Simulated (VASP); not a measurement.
Write the native input for VASP 6.6.1 that does the following.

```yaml
Task: single point
Functional: PBEsol
Potentials_or_basis: VASP PAW PBE potentials, release 64 (Li_sv, H, F)
Cutoff: 520 eV
k_mesh: 8 × 8 × 6
Occupations: fermi-dirac, width 0.03 eV
Spin: no spin polarisation
Dipole_correction: no
Further_INCAR_settings: ALGO = Fast; EDIFF = 1e-06; NBANDS = 17
```

The structure of LiHF2 lies in POSCAR:

```
LiHF2
1.0
    2.5773936366     -1.4957533805     -0.2602754177
    2.5773936366      1.4957533805     -0.2602754177
   -2.9858660263      0.0000000000      4.7030311316
Li H F
1 1 2
Direct
    0.0000000000      0.0000000000      0.0000000000
    0.0000000000      0.0000000000      0.5000000000
    0.1742180483      0.1742180483      0.7606336627
    0.8257819517      0.8257819517      0.2393663373
```

The cell comes from a database or a generator and needn't be the stable form of this composition.

The input as run:

INCAR

```
ALGO = Fast ; EDIFF = 1E-6
ENCUT = 520 ; GGA = PS
ISIF = 2 ; ISMEAR = -1
LASPH = T ; LCHARG = F
LREAL = F ; LWAVE = F
NBANDS = 17 ; NELM = 100
PREC = Accurate ; SIGMA = 0.03
```

KPOINTS

```
k-points
0
Gamma
  8 8 6
```

Potentials or basis: VASP PAW PBE potentials, release 64 (Li_sv, H, F).

Launch:

```console
$ cat potpaw_PBE.64/Li_sv/POTCAR potpaw_PBE.64/H/POTCAR potpaw_PBE.64/F/POTCAR > POTCAR
$ mpirun -np 1 vasp_std > vasp.out
```

It gave:

| Property | Result |
| --- | --- |
| Largest force | 0.063 eV/Å |
| Band gap on the k mesh | 8.09 eV, indirect (least direct gap 8.30 eV) |

Caveat: the PAW data sets were made with another functional, which shifts forces and pressure a little.

Run time: 46 s on 1 thread of Intel(R) Xeon(R) 6975P-C (Granite Rapids), with other jobs on the host, peak memory 0.19 GiB.
